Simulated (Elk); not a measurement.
# Momentum density of Sc (P6_3/mmc)

```xyz
2
Lattice="3.3090 0.0000 0.0000 -1.6545 2.8657 0.0000 0.0000 0.0000 5.2733" Properties=species:S:1:pos:R:3 pbc="T T T"
Sc    0.0000    1.9105    1.3183
Sc    1.6545    0.9552    3.9550
```

Unless marked otherwise, the numbers come from PBEsol, all-electron APW+lo in Elk 11.2.3 with local patches, scalar-relativistic. k mesh 10×10×6, Fermi-Dirac smearing of 0.027 eV, RKmax 7.5. Cell and positions are as listed in the database, not relaxed.

The momentum density of the 22 electrons in bands (cores left out) is summed up to 8 bohr⁻¹ and integrated over planes: J(p) = ∬ ρ(p) d²p⊥, in electrons a cell per bohr⁻¹, impulse approximation, no correlation correction.

What are the directional profiles (Cartesian directions)?

| p (bohr⁻¹) | J[x] | J[y] | J[z] |
| --- | --- | --- | --- |
| 0.00 | 9.332 | 9.753 | 10.549 |
| 0.25 | 9.203 | 9.089 | 8.707 |
| 0.50 | 7.905 | 7.543 | 7.573 |
| 0.75 | 5.592 | 5.676 | 5.901 |
| 1.00 | 4.158 | 4.320 | 4.134 |
| 1.25 | 3.140 | 3.128 | 3.197 |
| 1.50 | 2.359 | 2.243 | 2.206 |
| 1.75 | 1.575 | 1.591 | 1.597 |
| 2.00 | 1.047 | 1.096 | 1.130 |
| 2.25 | 0.734 | 0.744 | 0.699 |
| 2.50 | 0.540 | 0.498 | 0.520 |
| 2.75 | 0.342 | 0.346 | 0.341 |
| 3.00 | 0.233 | 0.252 | 0.250 |
| 3.25 | 0.188 | 0.188 | 0.200 |
| 3.50 | 0.166 | 0.153 | 0.140 |
| 3.75 | 0.122 | 0.123 | 0.130 |
| 4.00 | 0.099 | 0.107 | 0.104 |

How many electrons have |p| along the first direction under 4 bohr⁻¹?

Twice the area under J[x] is 21.01 (the cutoff trims the planes, and the coarse grid in p adds an error of a per cent or so) of 22; the rest lies at higher momentum, in the tails that orthogonality to the cores and any tightly bound shells give, or beyond the cutoff.

Caveats: this read-out of Elk was held against a second program or published values on a few crystals only; momentum cutoff trims the tails of tight shells; anisotropy of a metal carries mesh noise.

Time and hardware: the Elk run behind this (2 atoms in its input, one SCF iteration) took 70 s of wall time on one thread of Arm Neoverse V2. The command was `OMP_NUM_THREADS=1 elk`. The host was shared with other jobs.
